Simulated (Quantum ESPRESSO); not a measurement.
A run of Quantum ESPRESSO 7.5 is set up as follows.

File pw.in:

```
&CONTROL
  calculation = 'scf'
  prefix = 'pwscf'
  outdir = './tmp'
  pseudo_dir = './pseudo'
  tprnfor = .true.
  tstress = .true.
  disk_io = 'low'
/
&SYSTEM
  ibrav = 0
  celldm(1) = 8
  nat = 2
  ntyp = 2
  ecutwfc = 45
  ecutrho = 360
  nbnd = 18
  occupations = 'smearing'
  smearing = 'fd'
  degauss = 0.00367493
/
&ELECTRONS
  conv_thr = 4d-10
  electron_maxstep = 120
  mixing_beta = 0.5
/
ATOMIC_SPECIES
Au   196.9666 au_pbesol_v1.uspp.F.UPF
Ti    47.8670 ti_pbesol_v1.4.uspp.F.UPF
CELL_PARAMETERS alat
  0.7054526975717   0.0000000000000   0.0000000000000
 -0.3527263487859   0.6109399572609   0.0000000000000
  0.0000000000000   0.0000000000000   1.0757308483270
ATOMIC_POSITIONS crystal
Au     0.3333333333    0.6666666667    0.5000000000
Ti     0.0000000000    0.0000000000    0.0000000000
K_POINTS automatic
10 10 6 0 0 0
```

The input pp_density.in:

```
&INPUTPP
  prefix = 'pwscf'
  outdir = './tmp'
  filplot = 'density.dat'
  plot_num = 0
/
&PLOT
  nfile = 1
  filepp(1) = 'density.dat'
  iflag = 3
  output_format = 6
  fileout = 'density.cube'
/
```

Contents of pp_potential.in:

```
&INPUTPP
  prefix = 'pwscf'
  outdir = './tmp'
  filplot = 'potential.dat'
  plot_num = 11
/
&PLOT
  nfile = 1
  filepp(1) = 'potential.dat'
  iflag = 3
  output_format = 6
  fileout = 'potential.cube'
/
```

Potentials or basis: GBRV 1.5 PBEsol.

The run is started by

```bash
$ OMP_NUM_THREADS=1 mpirun -n 2 pw.x -nk 2 -in pw.in > pw.out
$ OMP_NUM_THREADS=1 mpirun -n 1 pp.x -in pp_density.in > pp_density.out
$ OMP_NUM_THREADS=1 mpirun -n 1 pp.x -in pp_potential.in > pp_potential.out
```

Q: Predict the band gap on the k mesh.

A: None (metal or under the smearing width).

Q: Estimate the pressure.

A: -7.5 GPa.

Stress tensor (GPa, compression positive):
```
-7.34  0.00  0.00
 0.00 -7.34  0.00
 0.00  0.00 -7.80
```

The run has no spin-orbit coupling, so splittings on Au are missing.

The PBEsol single point behind this (2 atoms in its input) took 21 s of wall time on 2 MPI ranks of Arm Neoverse V2. The host was shared with other jobs, which can slow a run.
